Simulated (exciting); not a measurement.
Here is an exciting sodium calculation.

File input.xml:

```xml
<input>
  <title>LaSe</title>
  <structure speciespath="./" tshift="false">
    <crystal scale="1">
      <basevect>7.017645362436 0.000000000000 0.000000000000</basevect>
      <basevect>0.000000000000 7.017645362436 0.000000000000</basevect>
      <basevect>0.000000000000 0.000000000000 7.017645362436</basevect>
    </crystal>
    <species speciesfile="La.xml" rmt="2.3">
      <atom coord="0.000000000000 0.000000000000 0.000000000000"/>
    </species>
    <species speciesfile="Se.xml" rmt="2">
      <atom coord="0.500000000000 0.500000000000 0.500000000000"/>
    </species>
  </structure>
  <groundstate do="fromscratch" ngridk="7 7 7" rgkmax="9" gmaxvr="14" lmaxapw="10" lmaxmat="10" lmaxvr="8" stype="Gaussian" swidth="0.00367493" nempty="16" ValenceRelativity="iora*" epsengy="1e-05" epspot="1e-05" maxscl="60" tforce="true" outputlevel="high">
    <libxc exchange="XC_GGA_X_RPBE" correlation="XC_GGA_C_PBE"/>
  </groundstate>
</input>
```

Potentials or basis: all-electron LAPW+lo, shipped species files, valence relativity iora*.

Launch:

```console
$ OMP_NUM_THREADS=1 exciting_smp
```

(1) Estimate the band gap on the k mesh.

(2) Estimate the density of states at the Fermi level.

## Answers

(1) none (metal or under the smearing width).

(2) 2.61 states/eV per cell.

Caveat: the log's total energy holds no entropy term; the free energy is that total less TS from the occupations.

The RPBE single point behind this (2 atoms in its input) took 2.9 min (wall time) on one thread of Arm Neoverse V1. The host was shared with other jobs.
